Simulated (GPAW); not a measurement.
TiP:

```
Ti P
1.0
     4.23391    0.00000    0.00000
    -2.11696    3.66667    0.00000
     0.00000    0.00000    4.87092
Ti P
2 2
Direct
  0.33333 0.66667 0.25000
  0.66667 0.33333 0.75000
  0.66667 0.33333 0.25000
  0.33333 0.66667 0.75000
```

The cell comes from a database or a generator and needn't be the stable form of this composition.

Base run:

```yaml
Program: GPAW 26.7.0
Functional: PBEsol
Potentials_or_basis: PAW data sets generated in the run's folder for this functional
Cutoff: 600 eV
Basis: pw
k_mesh: 6 × 6 × 5
Occupations: fermi-dirac, width 0.05 eV
Spin: no spin polarisation
Hubbard_terms: Ti d U = 8 eV
```

Its results: pressure 3.9 GPa.

Question: The run is repeated on the same cell with these changes: hubbard terms from Ti d U = 8 eV to Ti d U = 6 eV. What comes out?

Answer: Pressure 1.6 GPa.

Caveats: U without spin polarisation on a metal has little footing; the U is typed as a test and isn't derived for this compound.

Run times: of two timed runs behind this (PBEsol+U band structure; inputs of 4 atoms), the shorter needed 2.4 min of wall time and the longer 2.7 min, on one thread of Arm Neoverse V2. The hosts were shared with other jobs, which can slow a run.
